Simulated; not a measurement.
Sr2SeS (R-3m), a vibration from a frozen displacement

Level of theory: DFT LDA, scalar-relativistic, plane waves, PAW. Cutoff 420 eV, Γ-centred 9×9×9 k-points, Gaussian smearing of 0.05 eV. No spin polarisation. Energies are free energies at this smearing, counted from the undisturbed cell; pressure is positive in compression.

The starting cell (as given, not relaxed at this level; it stands at -3.4 GPa, and it needn't be the usual structure):

```yaml
crystal:
  lattice:
    - [2.17815, 1.25756, 7.12217]
    - [-2.17815, 1.25756, 7.12217]
    - [0.00000, -2.51511, 7.12217]
  atoms:
    - { symbol: Sr, position: [0.24718, 0.24718, 0.24718] }
    - { symbol: Sr, position: [0.75282, 0.75282, 0.75282] }
    - { symbol: Se, position: [0.00000, 0.00000, 0.00000] }
    - { symbol: S, position: [0.50000, 0.50000, 0.50000] }
```

Every Se atom is moved by x along the Cartesian unit vector (0.000, 0.000, 1.000); the cell and all other atoms stay fixed. The cell's volume is 117.05 Å³; the moved atoms weigh 78.971 u together and the others 207.300 u.

| x (Å) | ΔE (meV/cell) | total force on the moved atoms along the move (eV/Å) | pressure (GPa) |
| --- | --- | --- | --- |
| -0.2000 | 85.58 | 0.8539 | -3.1301 |
| -0.1000 | 21.43 | 0.4284 | -3.3433 |
| 0.0000 | 0.00 | 0.0000 | -3.4148 |
| 0.0500 | 5.36 | -0.2144 | -3.3969 |
| 0.1500 | 48.18 | -0.6417 | -3.2542 |

**Question.** What frequency belongs to this motion?

**Answer.** The force constant is k = −dF/dx = 4.287 eV/Å², from the parabola through x = -0.1000, 0 and 0.0500. In every cell the moved atoms swing against the rest, so the mass is μ = m₁m₂/(m₁ + m₂) = 57.186 u, and ν̃ = 521.5 cm⁻¹ × √(|k|/μ) = 143 cm⁻¹, at this cell's pressure of -3.4 GPa. The pattern needn't be a normal mode: ν̃² is then a weighted mean of the squared nonzero frequencies at the zone centre of this cell, taken without macroscopic field, so it lies between the lowest and the highest of them.

**Question.** How far does the harmonic law reach?

**Answer.** At x = -0.200 Å, kx²/2 = 85.73 meV against the computed 85.58 meV (-0.2 %): the well is still close to harmonic there.

Time and hardware: 5 of the runs behind this (LDA single point; inputs of 4 atoms) took 7.6 to 13 s of wall time each (median 12 s), on one thread (processor not recorded). The program was a development build.
